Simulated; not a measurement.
CrB: single point with PBEsol

CrB:

```
Cr B
1.0
     1.48450   -3.92900    0.00000
     1.48450    3.92900    0.00000
     0.00000    0.00000    2.93200
Cr B
2 2
Direct
  0.14450 0.85550 0.25000
  0.85550 0.14450 0.75000
  0.43500 0.56500 0.25000
  0.56500 0.43500 0.75000
```

* Program: an electronic-structure code
* Task: single point
* Functional: PBEsol
* Potentials or basis: built-in PAW
* Cutoff: 420 eV (not typed: the program's choice for these potentials)
* k mesh: 8 × 8 × 8
* Occupations: fermi-dirac, width 0.05 eV
* Spin: collinear spin, ferromagnetic start
* Starting moments: [0.75, 0.75, 0.0, 0.0] μB
* Fixed moment: 1.5 μB

```json
{
  "Pressure": "-11.2 GPa",
  "Largest force": "0.189 eV/Å",
  "Net moment": "1.50 μB per cell",
  "Absolute moment": "1.59 μB per cell",
  "Site moments": "Cr +0.68; B -0.02 μB"
}
```

Forces in eV/Å, atoms in the order of the input:
```
Cr   0.000  0.189  0.000
Cr   0.000 -0.189  0.000
B    0.000  0.075  0.000
B    0.000 -0.075  0.000
```

Stress tensor (GPa, compression positive):
```
-13.15   0.00   0.00
  0.00 -10.10   0.00
  0.00   0.00 -10.46
```

Wall time 13 s on 2 threads of Intel(R) Xeon(R) Processor @ 2.50GHz (Skylake/Cascade Lake) (shared host), peak memory 0.43 GiB.

Caveat: the total moment is fixed, so each spin has its own Fermi level; the PAW data sets come from PBE, with cores solved anew for the run's functional, which leaves a small shift of forces and pressure; the thresholds are loose for stress.
